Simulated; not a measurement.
A 4-atom cell of RbLuS₂ from a published structure at its r2SCAN geometry, run at 3 levels of theory. Computed at 0 K without zero-point motion; no magnetic order is allowed.

The LDA input:
```yaml
crystal:
  lattice:
    - [1.9884277175, 1.1480192779, 7.6358250661]
    - [-1.9884277175, 1.1480192779, 7.6358250661]
    - [0.0, -2.2960385559, 7.6358250661]
  atoms:
    - { symbol: Rb, position: [0.0, 0.0, 0.0] }
    - { symbol: Lu, position: [0.5, 0.5, 0.5] }
    - { symbol: S, position: [0.2297282386, 0.2297282386, 0.2297282386] }
    - { symbol: S, position: [0.7702717614, 0.7702717614, 0.7702717614] }
kpoints:
  mp_grid: { grid: [8, 8, 8] }
  band_path:
    path:
      - [0.0, 0.0, 0.0]
      - [0.5, 0.5, 0.5]
      - [0.818263961, 0.181736039, 0.5]
      - [0.5, -0.181736039, 0.181736039]
      - [0.5, 0.0, 0.0]
      - [0.3408680195, -0.3408680195, 0.0]
      - [0.6591319805, 0.0, 0.3408680195]
      - [0.5, 0.0, 0.5]
      - [0.25, -0.375, -0.375]
    npoints: 1
hamiltonian:
  xc: lda
scf:
  occupations: { method: fixed }
  n_extra_bands: 5
output:
  forces: true
  stress: true
  eigenvalues: true
```

Main results, then, where recorded, the levels near the gap in eV from the Fermi energy (columns number the bands from 0), one row a point of the path (Γ, T, H₂, H₀, L, S₀, S₂, F, (1/4, -3/8, -3/8)):
```
Crystal: 4 atoms, lattice volume = 104.584 Å³
Symmetry: 12 space group operations
Space group: R-3m (ITA 166)
```
```
Basis set: ecut = 420 eV, 2035 PW (Γ), FFT grids on a1−a3, a2−a3, a3
k-points: 65 of 512
SCF converged after 8 iterations
Free energy (F): -19410.313369 eV
Fermi energy:    6.900350 eV
--- Forces (eV/Å), atoms counted from 1 ---
  atom   1  Rb      0.00000      0.00000      0.00000
  atom   2  Lu      0.00000      0.00000      0.00000
  atom   3  S       0.00000      0.00000    -0.17371
  atom   4  S       0.00000      0.00000      0.17371
--- Stress (GPa, compression-positive) ---
       -3.622338       0.000000       0.000000
        0.000000      -3.622338       0.000000
        0.000000       0.000000      -3.807528
  P = ⅓ Tr σ = -3.6841 GPa (-36.841 kbar)
```
```tsv
band_18	band_19	band_20	band_21	band_22	band_23	band_24	band_25
-1.750	-1.750	-0.294	0.000	0.000	2.808	3.473	3.539
-1.710	-1.710	-1.177	-0.095	-0.095	3.534	3.603	3.603
-2.538	-2.304	-1.402	-1.343	-1.310	3.566	4.421	4.701
-2.538	-2.304	-1.402	-1.343	-1.310	3.566	4.421	4.701
-2.478	-1.484	-1.405	-1.278	-0.946	2.562	3.991	5.021
-2.533	-2.310	-1.415	-1.367	-1.281	3.588	4.536	4.599
-2.533	-2.310	-1.415	-1.367	-1.281	3.588	4.536	4.599
-2.189	-1.725	-1.577	-0.831	-0.823	2.060	4.381	5.425
-2.409	-1.684	-1.560	-0.780	-0.660	2.211	4.598	4.755
```

With LDA the valence top lies at Γ and the conduction bottom at F, 2.06 eV higher; the smallest vertical gap, at Γ, is 2.81 eV.

Question: Another run on the same cell gave
```
Basis set: ecut = 420 eV, 2035 PW (Γ), FFT grids on a1−a2, a2, −a2+a3
k-points: 65 of 512
SCF converged after 10 iterations
Free energy (F): -19828.838228 eV
Fermi energy:    7.213490 eV
--- Forces (eV/Å), atoms counted from 1 ---
  atom   1  Rb      0.00000      0.00000      0.00000
  atom   2  Lu      0.00000      0.00000      0.00000
  atom   3  S       0.00000      0.00000      0.05308
  atom   4  S       0.00000      0.00000    -0.05308
--- Stress (GPa, compression-positive) ---
        0.788668       0.000000       0.000000
        0.000000       0.788668       0.000000
        0.000000       0.000000       0.676210
  P = ⅓ Tr σ = 0.7512 GPa (7.512 kbar)
```
```tsv
band_36	band_37	band_38	band_39	band_40	band_41	band_42	band_43	band_44	band_45	band_46	band_47	band_48	band_49	band_50	band_51
-1.773	-1.773	-1.761	-1.761	-0.335	-0.335	-0.091	-0.091	0.000	0.000	3.108	3.108	3.590	3.590	3.686	3.686
-1.735	-1.735	-1.722	-1.722	-1.118	-1.118	-0.186	-0.186	-0.093	-0.093	3.642	3.642	3.753	3.753	3.848	3.848
-2.549	-2.549	-2.301	-2.301	-1.417	-1.417	-1.368	-1.368	-1.328	-1.328	3.735	3.735	4.550	4.550	4.875	4.875
-2.549	-2.549	-2.301	-2.301	-1.417	-1.417	-1.368	-1.368	-1.328	-1.328	3.735	3.735	4.550	4.550	4.875	4.875
-2.489	-2.489	-1.507	-1.507	-1.423	-1.423	-1.289	-1.289	-0.966	-0.966	2.707	2.707	4.207	4.207	5.192	5.192
-2.546	-2.546	-2.307	-2.307	-1.431	-1.431	-1.388	-1.388	-1.302	-1.302	3.756	3.756	4.623	4.623	4.814	4.814
-2.546	-2.546	-2.307	-2.307	-1.431	-1.431	-1.388	-1.388	-1.302	-1.302	3.756	3.756	4.623	4.623	4.814	4.814
-2.223	-2.223	-1.732	-1.732	-1.595	-1.595	-0.936	-0.936	-0.788	-0.788	2.233	2.233	4.604	4.604	5.562	5.562
-2.425	-2.425	-1.693	-1.693	-1.580	-1.580	-0.840	-0.840	-0.667	-0.667	2.385	2.385	4.790	4.790	4.969	4.969
```
Which level of theory and mesh gave it?

Answer: It is PBE+SOC, on 8×8×8; the blocks that differ from the first input, but for the band path:
```yaml
hamiltonian:
  xc: pbe
scf:
  occupations: { method: fixed }
  n_extra_bands: 10
magnetization:
  noncollinear: true
  spin_orbit: true
```
The PBE+SOC gap is indirect, 2.23 eV (Γ to F), below the direct gap of 3.02 eV at F. The mean pressure at these positions is +0.75 GPa, compression counted positive.

Question: Another run on the same cell gave
```
Basis set: ecut = 500 eV, 2679 PW (Γ), FFT grids on a1−a3, a2−a3, a3
k-points: 65 of 512
SCF converged after 7 iterations
Free energy (F): -19841.769233 eV
Fermi energy:    6.892004 eV
--- Forces (eV/Å), atoms counted from 1 ---
  atom   1  Rb      0.00000      0.00000      0.00000
  atom   2  Lu      0.00000      0.00000      0.00000
  atom   3  S       0.00000      0.00000    -0.00031
  atom   4  S       0.00000      0.00000      0.00031
--- Stress (GPa, compression-positive) ---
       -0.041415       0.000000       0.000000
        0.000000      -0.041415       0.000000
        0.000000       0.000000       0.015938
  P = ⅓ Tr σ = -0.0223 GPa (-0.223 kbar)
```
```tsv
band_18	band_19	band_20	band_21	band_22	band_23	band_24	band_25
-1.743	-1.743	-0.276	0.000	0.000	3.672	4.183	4.183
-1.704	-1.704	-1.026	-0.087	-0.087	4.249	4.249	4.307
-2.507	-2.300	-1.395	-1.334	-1.304	4.222	5.097	5.396
-2.507	-2.300	-1.395	-1.334	-1.304	4.222	5.097	5.396
-2.483	-1.482	-1.378	-1.238	-0.960	3.179	4.664	5.783
-2.504	-2.306	-1.409	-1.353	-1.279	4.246	5.219	5.282
-2.504	-2.306	-1.409	-1.353	-1.279	4.246	5.219	5.282
-2.216	-1.685	-1.571	-0.853	-0.829	2.674	5.219	6.135
-2.413	-1.658	-1.560	-0.789	-0.651	2.836	5.401	5.506
```
Which level of theory and mesh gave it?

Answer: It is r2SCAN, on 8×8×8; the blocks that differ from the first input, but for the band path:
```yaml
hamiltonian:
  xc: r2scan
```
The r2SCAN gap is indirect, 2.67 eV (Γ to F), below the direct gap of 3.49 eV at k = (1/4, -3/8, -3/8). The mean stress is close to zero (-0.02 GPa).

Totals of different functionals, or with and without spin-orbit coupling, can't be compared.

Only the levels marked +SOC include spin-orbit coupling.

Time and hardware: 6 timed runs behind this (inputs of 4 atoms) took 15 s to 1.9 min of wall time each (median 29 s), on 2 threads (processor not recorded). Among them: LDA single point, 15 s; PBE band structure, 24 s; PBE relaxation, 27 s; r2SCAN single point, 31 s; r2SCAN relaxation, 84 s. Launch command: `dft run input.yaml --threads 2 --pin off --max-ram 2211MiB --backend cpu --events-out ev --progress --plain --runs-dir out`. Each time covers all that its run computed. The program was a development build.
